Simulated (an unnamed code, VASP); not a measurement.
# Cross-check of CrO2 between VASP and the unnamed code

One calculation is typed for both programs; each brings its own data sets and cutoff. How far apart do they land? The structure shown is the end of the VASP relaxation below.

Method: plane waves, with VASP 6.6.1 beside it; single point at r2SCAN, in the unnamed code.

### 1. Set-up

The cell holds 9 atoms: 6 O and 3 Cr. Cell: a = 2.907 Å, b = 2.957 Å, c = 26.185 Å, α = 90.0°, β = 90.0°, γ = 118.8°. It derives from CrO2. As first built, before any earlier steps moved the atoms (in the runner's words): kind sheets cut from a layered crystal; sheets 3. Vacuum lies along c.

### 2. VASP: relaxation, r2SCAN

This run makes the geometry at which the two programs are then compared.

Lines of VASP's logs that name or quote its potential files are left out.

INCAR

```
SYSTEM = CrO2
PREC = Normal
ENCUT = 400
EDIFF = 1E-05
NELM = 120
ISMEAR = 0
SIGMA = 0.05
LREAL = .FALSE.
ALGO = Normal
METAGGA = R2SCAN
LASPH = .TRUE.
NBANDS = 40
ISPIN = 2
MAGMOM = 0 0 0 0 0 0 3 3 3
LMAXMIX = 4
LORBIT = 11
LWAVE = .FALSE.
LCHARG = .FALSE.
KPAR = 4
IBRION = 2
NSW = 40
ISIF = 2
EDIFFG = -0.03
POTIM = 0.4
MAXMIX = 40
IDIPOL = 3
LDIPOL = .TRUE.
DIPOL = 0.5 0.5 0.501
```

POSCAR

```
CrO2
1.0
    2.9065714330      0.0000000000      0.0000000000
   -1.4242118010      2.5917852470      0.0000000000
    0.0000000000      0.0000000000     26.1845153338
O Cr
6 3
Direct
    0.0200582100      0.9932782170      0.7135711730
    0.6712941560      0.3322158270      0.6408999790
    0.3379577100      0.6443662070      0.5388374550
    0.0196365790      0.9900116230      0.4658075350
    0.6830256590      0.3359716580      0.3591000210
    0.3342616050      0.6749092680      0.2864288270
    0.3451266330      0.6632341490      0.6772307910
    0.6799228830      0.3173188110      0.5023453580
    0.0080940820      0.0059275890      0.3227596380
```

KPOINTS

```
Automatic mesh
0
Gamma
9 9 1
0 0 0
```

The projector-augmented-wave data sets are O and Cr (PBE family, release 64).

Run with:

```console
mpirun -np 4 vasp_std
```

Numbers of over 12 decimals in the logs are rounded to 6 here.

Output:

```text
[banner, memory and clock lines left out]
running    4 mpi-ranks, on    1 nodes
 distrk:  each k-point on    1 cores,    4 groups
 distr:  one band on    1 cores,    1 groups

 POSCAR found type information on POSCAR O Cr
 POSCAR found :  2 types and       9 ions
|                                                                             |
|               ----> ADVICE to this user running VASP <----                  |
|                                                                             |
|     You enforced a specific xc type in the INCAR file but a different       |
|     [... a line on the potential file left out ...]
|     I HOPE YOU KNOW WHAT YOU ARE DOING!                                     |
|                                                                             |

 LDA part: xc-table for (None), standard interpolation
 POSCAR, INCAR and KPOINTS ok, starting setup
 FFT: planning ... GRIDC
 FFT: planning ... GRID_SOFT
 FFT: planning ... GRID
 WAVECAR not read
 entering main loop
       N       E                     dE             d eps       ncg     rms          rms(c)
DAV:   1     0.646547188821E+03    0.64655E+03   -0.19171E+04  6560   0.105E+03
DAV:   2     0.349258847308E+02   -0.61162E+03   -0.54582E+03  7456   0.324E+02
DAV:   3    -0.128493424429E+03   -0.16342E+03   -0.15608E+03  9216   0.192E+02
DAV:   4    -0.137817316012E+03   -0.93239E+01   -0.90305E+01  8840   0.540E+01
DAV:   5    -0.138147480734E+03   -0.33016E+00   -0.32883E+00  9504   0.987E+00    0.493E+01
DAV:   6    -0.108146021539E+03    0.30001E+02   -0.12799E+02  9480   0.119E+02    0.534E+01
DAV:   7    -0.102376426363E+03    0.57696E+01   -0.78047E+01  9808   0.158E+02    0.263E+01
DAV:   8    -0.110662566057E+03   -0.82861E+01   -0.10505E+02  8824   0.436E+01    0.417E+01
DAV:   9    -0.101595634349E+03    0.90669E+01   -0.16122E+02  9992   0.448E+01    0.290E+01
DAV:  10    -0.112099050503E+03   -0.10503E+02   -0.63837E+01 10720   0.405E+01    0.534E+01
DAV:  11    -0.908457586046E+02    0.21253E+02   -0.54894E+01  8904   0.329E+01    0.256E+01
DAV:  12    -0.923636458755E+02   -0.15179E+01   -0.27962E+00  8808   0.167E+01    0.160E+01
DAV:  13    -0.943869067448E+02   -0.20233E+01   -0.24990E+00  8816   0.810E+00    0.907E+00
DAV:  14    -0.949050456531E+02   -0.51814E+00   -0.29110E+00  9016   0.670E+00    0.855E+00
[...]
DAV:  34    -0.978896702588E+02   -0.11572E-02   -0.14321E-03 10152   0.385E-01    0.492E-01
DAV:  35    -0.978902221823E+02   -0.55192E-03   -0.21572E-03 10008   0.351E-01    0.170E-01
DAV:  36    -0.978908949228E+02   -0.67274E-03   -0.67689E-04  9464   0.189E-01    0.179E-01
DAV:  37    -0.978909542125E+02   -0.59290E-04   -0.43371E-04 10032   0.162E-01    0.950E-02
DAV:  38    -0.978910948586E+02   -0.14065E-03   -0.72725E-05  8984   0.797E-02    0.829E-02
DAV:  39    -0.978912148051E+02   -0.11995E-03   -0.54805E-05  7880   0.718E-02    0.799E-02
DAV:  40    -0.978912311066E+02   -0.16302E-04   -0.29528E-05  6408   0.499E-02    0.808E-02
DAV:  41    -0.978912269059E+02    0.42008E-05   -0.31269E-05  5216   0.500E-02
   1 F= -.97891227E+02 E0= -.97887305E+02  d E =-.978912E+02  mag=     6.0056
[...]
2 F= -.97988845E+02 E0= -.97984907E+02  d E =-.976183E-01  mag=     5.9991
[...]
3 F= -.98004087E+02 E0= -.98000165E+02  d E =-.112860E+00  mag=     5.9983
[...]
4 F= -.98006776E+02 E0= -.98002835E+02  d E =-.268905E-02  mag=     6.0040
[...]
5 F= -.98007387E+02 E0= -.98003453E+02  d E =-.330091E-02  mag=     6.0009
 curvature:  -1.00 expect dE=-0.128E-03 dE for cont linesearch -0.806E-07
 trial: gam= 0.02279 g(F)=  0.128E-03 g(S)=  0.000E+00 ort = 0.168E-04 (trialstep = 0.128E+01)
 search vector abs. value=  0.131E-03
 bond charge predicted
       N       E                     dE             d eps       ncg     rms          rms(c)
DAV:   1    -0.980073520114E+02    0.39389E-04   -0.29811E-02  7184   0.904E-01    0.662E-02
DAV:   2    -0.980075802706E+02   -0.22826E-03   -0.91024E-04  8968   0.220E-01    0.497E-02
DAV:   3    -0.980076585025E+02   -0.78232E-04   -0.56187E-05  8008   0.649E-02    0.189E-02
DAV:   4    -0.980075979006E+02    0.60602E-04   -0.18142E-05  5632   0.280E-02    0.132E-02
DAV:   5    -0.980076642745E+02   -0.66374E-04   -0.11620E-05  5264   0.292E-02    0.823E-03
DAV:   6    -0.980076187780E+02    0.45497E-04   -0.55190E-06  4856   0.183E-02    0.846E-03
DAV:   7    -0.980076367844E+02   -0.18006E-04   -0.35978E-06  5016   0.139E-02    0.521E-03
DAV:   8    -0.980075897731E+02    0.47011E-04   -0.28696E-06  5024   0.116E-02    0.750E-03
DAV:   9    -0.980076035918E+02   -0.13819E-04   -0.24278E-06  4880   0.104E-02    0.281E-03
DAV:  10    -0.980076133241E+02   -0.97323E-05   -0.25836E-06  4448   0.104E-02
   6 F= -.98007613E+02 E0= -.98003670E+02  d E =-.225862E-03  mag=     5.9998
 trial-energy change:   -0.000226  1 .order   -0.000134   -0.000165   -0.000104
 step:   3.4704(harm=  3.4704)  dis= 0.00341  next Energy=   -98.007611 (dE=-0.223E-03)
 reached required accuracy - stopping structural energy minimisation
```

Parts of OUTCAR (step 2):

```text
ion  position               nearest neighbor table
   1  0.020  0.993  0.714-   7 1.91   7 1.97   7 1.98
   2  0.671  0.332  0.641-   7 1.91   7 1.96   7 1.98
   3  0.338  0.644  0.539-   8 1.93   8 1.94   8 1.99
   4  0.020  0.990  0.466-   8 1.94   8 1.94   8 1.99
   5  0.683  0.336  0.359-   9 1.91   9 1.97   9 1.98
   6  0.334  0.675  0.286-   9 1.91   9 1.96   9 1.98
   7  0.345  0.663  0.677-   1 1.91   2 1.91   2 1.96   1 1.97   2 1.98   1 1.98
   8  0.680  0.317  0.502-   3 1.93   4 1.94   4 1.94   3 1.94   4 1.99   3 1.99
   9  0.008  0.006  0.323-   5 1.91   6 1.91   6 1.96   5 1.97   6 1.98   5 1.98

  LATTYP: Found a simple monoclinic cell.
 ALAT       =     2.9065714330
 B/A-ratio  =     9.0087293354
 C/A-ratio  =     1.0174592689
 COS(beta)  =    -0.4815889868

 Subroutine GETGRP returns: Found  1 space group operations
 (whereof  1 operations were pure point group operations)

The static configuration has the point symmetry C_1 .

 Found     41 irreducible k-points:

   k-points           NKPTS =     41   k-points in BZ     NKDIM =     41   number of bands    NBANDS=     40

   dimension x,y,z NGX =    14 NGY =   14 NGZ =  128
   dimension x,y,z NGXF=    28 NGYF=   28 NGZF=  256

   ENCUT  =  400.0 eV  29.40 Ry    5.42 a.u.   4.74  4.82 42.70*2*pi/ulx,y,z

   NELECT =      54.0000    total number of electrons

 k-points in reciprocal lattice and weights: Automatic mesh
   0.00000000  0.00000000  0.00000000       0.012
   0.11111111  0.00000000  0.00000000       0.025
   0.22222222  0.00000000  0.00000000       0.025
   0.33333333 -0.00000000  0.00000000       0.025
   0.44444444  0.00000000  0.00000000       0.025
   0.00000000  0.11111111  0.00000000       0.025
   0.11111111  0.11111111  0.00000000       0.025
   0.22222222  0.11111111  0.00000000       0.025
   0.33333333  0.11111111  0.00000000       0.025
[...]
-0.22222222  0.44444444  0.00000000       0.025
  -0.11111111  0.44444444  0.00000000       0.025

 dipolmoment           0.000000      0.000000      0.000242 electrons x Angstroem

 average (electrostatic) potential at core
       1 -81.2183       2 -81.2254       3 -81.2140       4 -81.2203       5 -81.2179
       6 -81.2245       7 -55.9948       8 -55.9857       9 -55.9965

 E-fermi :  -2.7479

 spin component 1
 k-point     1 :       0.0000    0.0000    0.0000
  band No.  band energies     occupation
    ...
     26      -4.0870      1.00000
     27      -3.9925      1.00000
     28      -3.9765      1.00000
     29      -3.9709      1.00000
     30      -3.8156      1.00000
     31      -1.9644      0.00000
     32      -1.9185      0.00000
     33      -1.8758      0.00000
     34       1.3443      0.00000
     35       1.3505      0.00000
    ...

 k-point     2 :       0.1111    0.0000    0.0000
  band No.  band energies     occupation
    ...
     26      -3.5416      1.00000
     27      -3.4430      1.00000
     28      -3.4361      1.00000
     29      -3.4286      1.00000
     30      -3.3629      1.00000
     31      -2.0001      0.00000
     32      -1.9446      0.00000
     33      -1.8901      0.00000
     34       0.9787      0.00000
     35       1.0004      0.00000
    ...

 k-point     3 :       0.2222    0.0000    0.0000
  band No.  band energies     occupation
    ...
     26      -3.1417      1.00000
     27      -3.1058      1.00000
     28      -3.0943      1.00000
     29      -3.0790      1.00000
     30      -2.9596      1.00000
     31      -2.2305      0.00000
     32      -2.1799      0.00000
     33      -2.1212      0.00000
     34       0.2611      0.00000
     35       0.3505      0.00000
    ...

 k-point     4 :       0.3333   -0.0000    0.0000
  band No.  band energies     occupation
    ...
     26      -3.2524      1.00000
     27      -3.2372      1.00000
     28      -3.0378      1.00000
     29      -2.9818      1.00000
     30      -2.9192      1.00000
     31      -2.7213      0.22631
     32      -2.6765      0.02178
     33      -2.6221      0.00019
     34       0.0884      0.00000
     35       0.2064      0.00000
    ...

 k-point     5 :       0.4444    0.0000    0.0000
  band No.  band energies     occupation
    ...
     29      -3.3593      1.00000
     30      -3.3352      1.00000
     31      -2.9060      1.00000
     32      -2.8631      0.99944
     33      -2.8123      0.96582
     34       0.3456      0.00000
     35       0.4110      0.00000
     36       0.4879      0.00000
     37       1.1529      0.00000
     38       1.1714      0.00000
    ...

 k-point     6 :       0.0000    0.1111    0.0000
  band No.  band energies     occupation
    ...
     26      -3.5688      1.00000
     27      -3.4639      1.00000
     28      -3.4563      1.00000
     29      -3.4473      1.00000
     30      -3.4264      1.00000
     31      -2.0092      0.00000
     32      -1.9556      0.00000
     33      -1.9017      0.00000
     34       0.9495      0.00000
     35       0.9693      0.00000
    ...

  Total       -6.8843967     -9.9141480     -3.7850074     -0.7679602     -0.0289157      0.0306214
  in kB      -55.9180367    -80.5269830    -30.7434612     -6.2377040     -0.2348660      0.2487203
  external PRESSURE =     -55.7294936 kB  Pullay stress =       0.0000000 kB

  energy-cutoff  :      400.00
  volume of cell :      197.25
      direct lattice vectors                 reciprocal lattice vectors
     2.906571433  0.000000000  0.000000000     0.344047970  0.189057785  0.000000000
    -1.424211801  2.591785247  0.000000000     0.000000000  0.385834436  0.000000000
     0.000000000  0.000000000 26.184515334     0.000000000  0.000000000  0.038190510

 POSITION                                       TOTAL-FORCE (eV/Angst)
 -----------------------------------------------------------------------------------
     -1.38450      2.58079     18.64143         0.008423     -0.000423     -0.019283
      1.50574      0.85534     16.82023        -0.000061      0.000827     -0.020012
      0.07752      1.68554     14.06358        -0.002518      0.006623     -0.000196
     -1.36414      2.55153     12.24165        -0.000514      0.000347     -0.002415
      1.47786      0.87646      9.36596         0.001474     -0.004222      0.020668
      0.03719      1.74315      7.54370        -0.006809     -0.003566      0.018955
      0.06085      1.71849     17.73112         0.002756      0.002102     -0.010951
      1.52191      0.82296     13.15176        -0.000345      0.002199     -0.004549
      0.01598      0.01382      8.45368        -0.002407     -0.003888      0.017784
 -----------------------------------------------------------------------------------
    total drift:                               -0.004880      0.006576      0.044993

  FREE ENERGIE OF THE ION-ELECTRON SYSTEM (eV)
  ---------------------------------------------------
  free  energy   TOTEN  =       -98.0076133241 eV

  energy  without entropy=      -97.9997267218  energy(sigma->0) =      -98.00367002

 reached required accuracy - stopping structural energy minimisation

 vacuum level on the upper side and lower side of the slab         4.636         4.628

 total charge
# of ion       s       p       d       tot
------------------------------------------
    1        1.609   3.452   0.000   5.060
    2        1.609   3.450   0.000   5.060
    3        1.609   3.450   0.000   5.060
    4        1.609   3.451   0.000   5.060
    5        1.609   3.450   0.000   5.059
    6        1.609   3.452   0.000   5.061
    7        0.469   0.853   4.227   5.549
    8        0.468   0.852   4.227   5.547
    9        0.469   0.852   4.227   5.548
--------------------------------------------------
tot         11.060  23.262  12.681  47.003

 magnetization (x)
# of ion       s       p       d       tot
------------------------------------------
    1       -0.001  -0.139   0.000  -0.140
    2       -0.002  -0.142   0.000  -0.143
    3       -0.002  -0.141   0.000  -0.143
    4       -0.002  -0.141   0.000  -0.143
    5       -0.001  -0.140   0.000  -0.142
    6       -0.001  -0.139   0.000  -0.140
    7        0.034   0.022   2.210   2.267
    8        0.034   0.022   2.212   2.268
    9        0.034   0.022   2.210   2.267
--------------------------------------------------
tot          0.092  -0.775   6.633   5.950

[... 6 further parts left out ...]
```

CONTCAR:

```
CrO2
   1.00000000000000
     2.9065714329999999    0.0000000000000000    0.0000000000000000
    -1.4242118010000000    2.5917852469999998    0.0000000000000000
     0.0000000000000000    0.0000000000000000   26.1845153338000003
  O               Cr
     6     3
Direct
     0.0115856003726997    0.9957586410742046    0.7119257687516855
     0.6797557306333138    0.3300191687138707    0.6423731871545553
     0.3453355731473351    0.6503402516082013    0.5370952179410311
     0.0130582650158167    0.9844677953681116    0.4675146688653847
     0.6741551161648544    0.3381691416561443    0.3576907390866351
     0.3423511227348630    0.6725667471591121    0.2880977950069813
     0.3458300117192409    0.6630532567032055    0.6771605509191868
     0.6791965071905289    0.3175275768035465    0.5022723449338782
     0.0081095900213551    0.0053307699135955    0.3228505043406645
```

The magnetic state follows from one typed start and may not be the lowest. The data set Cr keeps the semicore shell frozen, which is cheaper and a little less accurate.

(Continued in part 2 of 2.)

[Lines on the potential files, build, host, timing and source positions are cut from VASP's logs without a mark.]

[Logs are printed without paths, hosts, clocks, repeated set-up lines and the standing remarks that a program may print on its own settings, such as how far it seeks lower states.]

[Hosts, paths, dates, database ids (printed as entryN), source tags and the programs' standing remarks are cut or masked in the printed files.]
